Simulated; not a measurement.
## Cl-35 NMR of the central transition in AlTlCl4

Cell: a Materials Project structure (computed, not necessarily an observed phase), atoms as given.

Space group Pnma (No. 62); a = 10.8047, b = 7.0311, c = 9.3074 Å.

```csv
site,Wyckoff,site symmetry,x,y,z
Al,4c,.m.,0.4353,0.2500,0.3139
Tl,4c,.m.,0.6882,0.7500,0.1893
Cl9,8d,1,0.4256,0.4971,0.1788
Cl10,4c,.m.,0.2783,0.2500,0.4536
Cl16,4c,.m.,0.8928,0.7500,0.9269
```

One atom of each set is listed.

Computed with an electronic-structure code: DFT, r2SCAN, plane waves and PAW, scalar-relativistic, 500 eV cutoff, Γ-centred 3×4×3 k-points, Fermi–Dirac smearing 0.02 eV.

Cl-35 has I = 3/2 and Q = -81.12 mb (Pyykkö 2018); at 14.1 T its Larmor frequency is ν₀ = 58.9 MHz. Only the quadrupole interaction is simulated: positions count from each site's isotropic chemical shift, and shift anisotropy, dipolar and J coupling are left out.

(1) Simulate the second-order pattern (static powder, Gaussian broadening 70 kHz) of site Cl16 (1 Al at 2.13 Å; also 1 Tl at 3.29 Å).

## Answers

(1) The calculation gives C_Q = -24.2 MHz and η = 0.03, so ν_Q = 12.1 MHz and the centre of gravity lies at -4207 ppm (-248 kHz).

```csv
offset (kHz),height
-930.5,1
-882.6,15
-834.7,74
-786.8,100
-738.9,73
-690.9,56
-643.0,48
-595.1,43
-547.2,40
-499.3,37
-451.4,35
-403.4,34
-355.5,33
-307.6,32
-259.7,31
-211.8,31
-163.9,31
-115.9,31
-68.0,31
-20.1,29
27.8,25
75.7,25
123.6,26
171.6,27
219.5,30
267.4,32
315.3,37
363.2,46
411.1,67
459.1,68
507.0,18
554.9,1
```

At Cl16 V_zz points along its bond to Al (within 1°).

With ν_Q/ν₀ up to 0.21, terms beyond second order are no longer negligible.

Hardware: 1 thread of Arm Neoverse N1 (aarch64; 8 cores open to the job, memory cap 2.5 GiB, no GPU), a shared host with a load of 0.3 a core. Wall time 5.4 min, CPU time 5.4 min, peak memory 2.4 GiB.
